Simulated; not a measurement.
A run of the program is set up as follows.

File input:

```
crystal:
  lattice:
    - [3.91, 0.0, 0.0]
    - [-1.955, 3.3861593288, 0.0]
    - [0.0, 0.0, 6.42]
  atoms:
    - { symbol: Cu, position: [0.6666666667, 0.3333333333, 0.5] }
    - { symbol: Cu, position: [0.3333333333, 0.6666666667, 0.0] }
    - { symbol: Cl, position: [0.6666666667, 0.3333333333, 0.885] }
    - { symbol: Cl, position: [0.3333333333, 0.6666666667, 0.385] }
hamiltonian:
  xc: { exchange: pbe, correlation: pbe, exx: { coeff: 0.25, omega: 0.3 } }
  pseudopotentials: { kind: paw }
kpoints:
  mp_grid: { grid: [4, 4, 2] }
scf:
  occupations: { method: fermi_dirac, width: 0.05 }
output:
  forces: true
  stress: true
  eigenvalues: true
```

What does it give for the largest force?

0.072 eV/Å.

Predict the band gap on the k mesh.

2.06 eV, direct.

Estimate the pressure.

-1.8 GPa.

Stress tensor (GPa, compression positive):
```
-1.48  0.00  0.00
 0.00 -1.48  0.00
 0.00  0.00 -2.30
```

Caveat: the k mesh is coarse (spacing up to 0.49 Å⁻¹), so the values aren't converged, least of all with exact exchange; the PAW data sets come from PBE, with cores solved anew for the run's functional, which leaves a small shift of forces and pressure; the thresholds are loose for stress.

Timing: a run of the calculation behind this (4 atoms in its input) took 16 s on 2 threads of Arm Neoverse V2, with a peak memory of 0.81 GiB. Launch command: `dft run input.yaml --threads 2 --pin off --max-ram 5632MiB --backend cpu --events-out ev --progress --plain --runs-dir out`. The host was shared with other jobs. The program was a development build.
